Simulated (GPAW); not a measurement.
# Ba2N (P1) in GPAW: single point with PBE

Aim: the single point of Ba2N with PBE.

All numbers are computed with GPAW 26.7.0; they aren't measurements. Logs are shortened: lines on timing, memory, paths and dates and some standing lists are left out, and cuts for length are marked. The log counts tension as positive stress, the text compression.

## (1) The cell of the first run

The typed cell holds 3 atoms: a = 7.829 Å, b = 7.829 Å, c = 7.829 Å, α = 29.82°, β = 29.82°, γ = 29.82°.

## (2) Single point, PBE (atoms moved at random, drawn with an rms of 0.05 Å)

run.py reads:

```python
from ase.dft.bandgap import bandgap
from ase.io import read, write
from ase.units import GPa
from gpaw import GPAW, PW

atoms = read('Ba2N.xyz')

calc = GPAW(mode=PW(800),
            xc='PBE',
            kpts={'size': (8, 8, 8), 'gamma': True},
            occupations={'name': 'fermi-dirac', 'width': 0.05},
            nbands=23,
            convergence={'density': 1e-05, 'energy': 1e-05},
            maxiter=150,
            txt='gpaw.txt')
atoms.calc = calc
energy = atoms.get_potential_energy()
forces = atoms.get_forces()
stress = atoms.get_stress()
calc.write('gs.gpw')
write('result.traj', atoms)
print(f'Energy: {energy:.6f} eV')
print('Forces (eV/A):')
print(forces.round(4))
print('Stress (GPa):', (stress / GPa).round(3))
print('Fermi level:', round(calc.get_fermi_level(), 4), 'eV')
print(f'Gap: {bandgap(calc)[0]:.4f} eV, direct: {bandgap(calc, direct=True)[0]:.4f} eV')
```

Ba2N.xyz reads:

```xyz
3
Lattice="2.0145000000 1.1630721173 7.4750000000 -2.0145000000 1.1630721173 7.4750000000 0.0000000000 -2.3261442346 7.4750000000" Properties=species:S:1:pos:R:3 pbc="T T T"
Ba    -0.0331304670      0.0339454228     16.4448953500
Ba    -0.0097884555     -0.0092057158      5.9937465250
N     -0.0270305610     -0.0633734735      0.0188893250
```

Potentials or basis: GPAW PAW data sets (gpaw-data 1.2.1), pw.

Launch:

```console
$ OMP_NUM_THREADS=1 python run.py
```

gpaw.txt:

```text
__  _  _
 | _ |_)|_||  |
 |__||  | ||/\| - 26.7.0

Input parameters:
  mode=PW(ecut=800.0),
  convergence={'density': 1e-05, 'energy': 1e-05},
  kpts=MonkhorstPack(size=(8, 8, 8), gamma=True),
  maxiter=150,
  nbands=23,
  occupations=Occupations(name='fermi-dirac', width=0.05),
  xc=XC(name='PBE')

Diagonalizing LCAO Hamiltonian
Converting LCAO to pw mode

        Ba

        Ba

       N

Atoms  # Å, Bohr magnetons
|   | symbol |         x |         y |         z |    initial magnetic moments |
|---|--------|-----------|-----------|-----------|-----------------------------|
| 0 |     Ba | -0.033130 |  0.033945 | 16.444895 | ( 0.0000,  0.0000,  0.0000) |
| 1 |     Ba | -0.009788 | -0.009206 |  5.993747 | ( 0.0000,  0.0000,  0.0000) |
| 2 |      N | -0.027031 | -0.063373 |  0.018889 | ( 0.0000,  0.0000,  0.0000) |

Unit cell  # Å
| periodic |         x |         y |        z |  lengths |    angles |
|----------|-----------|-----------|----------|----------|-----------|
|      yes |  2.014500 |  1.163072 | 7.475000 | 7.828574 | 29.822977 |
|      yes | -2.014500 |  1.163072 | 7.475000 | 7.828574 | 29.822977 |
|      yes |  0.000000 | -2.326144 | 7.475000 | 7.828574 | 29.822977 |

Number of symmetries: 1
Symmetry operations  # r_c * U_cc + t_c -> r_c
|   | kind |            matrix            |
|---|------|------------------------------|
| 0 |  E   |  1, 0, 0,  0, 1, 0,  0, 0, 1 |

BZ-sampling:
  Number of BZ points: 512
  Number of IBZ points: 260

  Monkhorst-Pack size: [8, 8, 8]
  Monkhorst-Pack shift: [0.0625, 0.0625, 0.0625]

K-points  # in reciprocal-cell coordinates
|     |                                coordinates |     weight |
|-----|--------------------------------------------|------------|
|   0 | (  0.00000000,   0.00000000,   0.00000000) | 0.00195312 |
|   1 | (  0.00000000,   0.00000000,   0.12500000) | 0.00390625 |
|   2 | (  0.00000000,   0.00000000,   0.25000000) | 0.00390625 |
|   3 | (  0.00000000,   0.00000000,   0.37500000) | 0.00390625 |
|   4 | (  0.00000000,   0.00000000,   0.50000000) | 0.00195312 |
|   5 | (  0.00000000,   0.12500000,  -0.37500000) | 0.00390625 |
|   6 | (  0.00000000,   0.12500000,  -0.25000000) | 0.00390625 |
|   7 | (  0.00000000,   0.12500000,  -0.12500000) | 0.00390625 |
|   8 | (  0.00000000,   0.12500000,   0.00000000) | 0.00390625 |
|   9 | (  0.00000000,   0.12500000,   0.12500000) | 0.00390625 |
| ... |                                            |            |
| 259 | (  0.50000000,   0.50000000,   0.50000000) | 0.00195312 |

Plane wave coefficients: 5428
Cutoff: 800.0 eV

Spin-components: 1 (collinear spins)
Bands:           23
Projectors:      17
Spin-degeneracy: 2
Datatype:        complex128

Parallelization:
  kpt:    1
  domain: 1
  band:   1

Density:
  Valence electrons: 25.0
  Components: 1
  Grid points: [54 54 54]
  Charge: 0.0  # |e|

Potential:
  Grid points: [54 54 54]

species:
  Ba:
    name:    Barium
    Z:       56.0
    valence: 10
    core:    46
    charge:  0.0  # [|e|]
    compensation charges:
      type: gauss
      rc: 0.37  # [Å]
      lmax: 2
    cutoffs:
      filter: 2.06  # [Å]
      core: 2.33  # [Å]
    projectors
    | kind |    occ | energy [eV] | rcut [Å] |
    |------|--------|-------------|----------|
    |   5s |  2.000 |     -33.644 |    1.164 |
    |   6s |  2.000 |      -3.229 |    1.164 |
    |   5p |  6.000 |     -18.744 |    1.164 |
    |    p |        |       0.000 |    1.164 |
    |    d |        |       0.000 |    1.164 |
    |    d |        |      27.211 |    1.164 |

    Using partial waves for Ba as LCAO basis

  N:
    name:    Nitrogen
    Z:       7.0
    valence: 5
    core:    2
    charge:  0.0  # [|e|]
    compensation charges:
      type: gauss
      rc: 0.18  # [Å]
      lmax: 2
    cutoffs:
      filter: 1.11  # [Å]
      core: 0.96  # [Å]
    projectors
    | kind |    occ | energy [eV] | rcut [Å] |
    |------|--------|-------------|----------|
    |   2s |  2.000 |     -18.583 |    0.603 |
    |   2p |  3.000 |      -7.089 |    0.529 |
    |    s |        |       8.629 |    0.603 |
    |    p |        |      20.123 |    0.529 |
    |    d |        |       0.000 |    0.577 |

    Using partial waves for N as LCAO basis

Reference energy: -444037.406526  # eV

eigensolver:
  PPCG
  Converge bands: occupied
  niter=2

density mixing:
  MSR1-Mixer
  Pratt-step length: 0.05
  Maximum mixing coefficient: 0.75
  Old densities: 10
  SVD Regularization: 0.005
  Good broyden scale: 1.0
  Trust region scale: 1.0
  Backstep threshold: 4.0
  History deletion threshold: 6.0
  Fourier metric: weight=20.0, sigma=0.015

occupation numbers:
  Fermi-Dirac:
    width: 0.0500  # eV

poisson solver:
  ecut: 6400.0  # eV

xc functional:
  name: PBE with 2 nearest neighbor stencil

convergence criteria:
- Maximum integral of absolute [dens]ity change: 1e-05 electrons / valence electron
- Maximum [total energy] change in last 3 cyles: 1e-05 eV / valence electron
- Maximum integral of absolute [eigenst]ate change: 4e-08 eV^2 / valence electron
maximum number of iterations: 150

SCF iterations
|iter     | |      energy | eigst |  dens |
|---------|-|-------------|-------|-------|
|iter:   1| |  -16.945339 | +0.25 |       |
|iter:   2| |  -15.687404 | -1.28 | -0.87 |
|iter:   3| |  -13.676087 | -1.08 | -0.93 |
|iter:   4| |  -13.402347 | -1.86 | -1.19 |
|iter:   5| |  -13.350695 | -2.34 | -1.44 |
|iter:   6| |  -13.349192 | -3.19 | -1.91 |
|iter:   7| |  -13.349862 | -3.89 | -2.37 |
|iter:   8| |  -13.349589 | -5.28 | -2.90 |
|iter:   9| |  -13.349510 | -5.83 | -3.23 |
|iter:  10| |  -13.349504c| -6.92 | -3.80 |
|iter:  11| |  -13.349504c| -8.00c| -4.45 |
|iter:  12| |  -13.349504c| -8.35c| -4.95 |
|iter:  13| |  -13.349504c| -9.23c| -5.61c|

Converged in 13 steps
Energy contributions relative to reference atoms: (reference = -444037.406526)

Energy contributions:
  Kinetic:          12.336341
  Coulomb:          -6.544733
  Zero:              0.006162
  External:          0.000000
  Xc:              -19.138106
  Entropy:          -0.018336
  Spinorbit:         0.000000
  ----------------------------
  Free energy:     -13.358672
  Extrapolated:    -13.349504

dipole moment: (-0.808643, 10.763792, 19.084333)  # |e|*Ang

Fermi level: 6.816
Eigenvalues  # (at kpt = [0.000, 0.000, 0.000])
| band index |      eig [eV] | occ [0-2] |
|------------|---------------|-----------|
|          0 |       -21.399 |     2.000 |
|        ... |               |           |
|          5 |        -6.159 |     2.000 |
|          6 |        -6.121 |     2.000 |
|          7 |        -6.115 |     2.000 |
|          8 |        -4.373 |     2.000 |
|          9 |         4.035 |     2.000 |
|         10 |         4.839 |     2.000 |
[... 8 lines left out ...]
|         19 |        11.108 |     0.000 |
|         20 |        11.172 |     0.000 |
|        ... |               |           |
|         22 |        11.397 |     0.000 |

No gap
No difference between direct/indirect transitions

Forces  # eV/Ang
|        x |        y |        z |
|----------|----------|----------|
|  0.01712 | -0.12721 |  0.15893 |  # Ba   0
| -0.02963 | -0.01590 | -0.07995 |  # Ba   1
|  0.01251 |  0.14311 | -0.07923 |  # N    2

Stress tensor  # eV/Ang^3
|         x |         y |         z |
|-----------|-----------|-----------|
| -0.003505 |  0.000161 | -0.000649 |
|  0.000161 | -0.003145 |  0.001519 |
| -0.000649 |  0.001519 | -0.005781 |

# Writing to gs.gpw (mode='')
```

Run time: 36 min. Hardware: 1 thread of Arm Neoverse V1, shared host; peak memory 1.2 GiB.

What came out:

```
Free energy            : -13.3587 eV
Pressure               : 0.7 GPa
Largest force          : 0.204 eV/Å
Band gap on the k mesh : none (metal or under the smearing width)
```

Forces on the atoms (eV/Å):
```
Ba   0.017 -0.127  0.159
Ba  -0.030 -0.016 -0.080
N    0.013  0.143 -0.079
```

Stress tensor (GPa, compression positive):
```
 0.56 -0.03  0.10
-0.03  0.50 -0.24
 0.10 -0.24  0.93
```

Caveat: the program warned that so skewed a cell can give wrong results.
